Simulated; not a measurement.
## TiO: how the energy converges with the cutoff

TiO, P1, a = 3.055 Å, b = 3.081 Å, c = 3.278 Å, α, β, γ = 90.5°, 89.6°, 121.6°. The program: PBE, PAW, cutoff varied, Γ-centred 12×12×8 mesh on 2 atoms, Gaussian smearing 0.10 eV; no spin polarisation. Single points at one geometry with displaced atoms, the cutoff alone changed; ΔE is the energy at zero smearing over the run at 600 eV. The runs up to 350 eV lie under the cutoff recommended for these PAW datasets.

| cutoff (eV) | ΔE (meV/atom) |
| --- | --- |
| 200 | ? |
| 250 | 1438.75 |
| 300 | 279.94 |
| 350 | 51.56 |
| 420 | 3.61 |

Q: Assume ΔE falls exponentially with the cutoff, fit y = ln ΔE against x, the cutoff in eV, to the other rows, and predict the missing value.

A: y = 7.272, 5.635, 3.943, 1.284. Means x = 330.0, y = 4.5335; Σ(Δx)² = 15800, ΣΔxΔy = -556.4; the slope is their ratio. y = 16.15 − 0.03521 x, a factor of ten per 65 eV. At 200 eV this gives ΔE = 9027.22 meV/atom. The run gave 5935.40, a ratio of 1.52. Between neighbouring rows the decay runs from a factor of ten per 61 eV to one per 81 eV, so one exponential is only a rough guide.

This form isn't the usual stable structure of the compound.

6 further runs of this set didn't finish or converge.

Cost: 6 runs of about 1.3 core-minutes in all, on Intel Xeon Processor @ 2.70GHz (shared hosts).